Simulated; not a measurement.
Crystal: VRu.

```
Ru V
1.0
     2.99000    0.00000    0.00000
     0.00000    2.99000    0.00000
     0.00000    0.00000    2.99000
Ru V
1 1
Direct
  0.00000 0.00000 0.00000
  0.50000 0.50000 0.50000
```

Alike in all runs: program unnamed; functional LDA; potentials or basis built-in PAW; cutoff 420 eV (not typed: the program's choice for these potentials); k mesh 7 × 7 × 7; occupations fermi-dirac, width 0.05 eV; hubbard terms Ru d U = 5 eV, V d U = 5 eV.

The same cell was started in several ways:

```tsv
start	free energy over the lowest (meV/atom)	net moment (μB)	site or absolute moments (μB)	gap
collinear spin, ferrimagnetic start of up to 1 μB	0.0	-1.37	Ru +1.12; V -2.19	none (metal or under the smearing width)
collinear spin, ferromagnetic start of up to 2 μB	0.0	1.37	Ru -1.12; V +2.19	none (metal or under the smearing width)
no spin polarisation	522.5	-	-	none (metal or under the smearing width)
collinear spin, random start of up to 0.95 μB	0.0	1.37	Ru -1.12; V +2.19	none (metal or under the smearing width)
non-collinear spin, random start of up to 0.95 μB	0.0	1.37	absolute 3.69	none (metal or under the smearing width)
collinear spin, antiferromagnetic start of up to 2 μB	0.0	-1.37	Ru +1.12; V -2.19	none (metal or under the smearing width)
```

Allowing spin polarisation gains 523 meV/atom. A still lower state may exist.

Caveats: the cell is far from rest, so the order of the states can change on relaxing; the U is typed as a test and isn't derived for this compound; the magnetic or orbital state may not be the lowest (some runs); the starting moments weren't kept (some runs); U without spin polarisation on a metal has little footing (some runs).

Timing: 6 timed runs behind this (LDA+U single point; inputs of 2 atoms) took 1.1 to 40 s of wall time each (median 3.1 s), on 2 threads of Arm Neoverse V2. Launch command: `dft run input.yaml --threads 2 --pin off --max-ram 5632MiB --backend cpu --events-out ev --progress --plain --runs-dir out`. The hosts were shared, so the times are rough. The program was a development build.
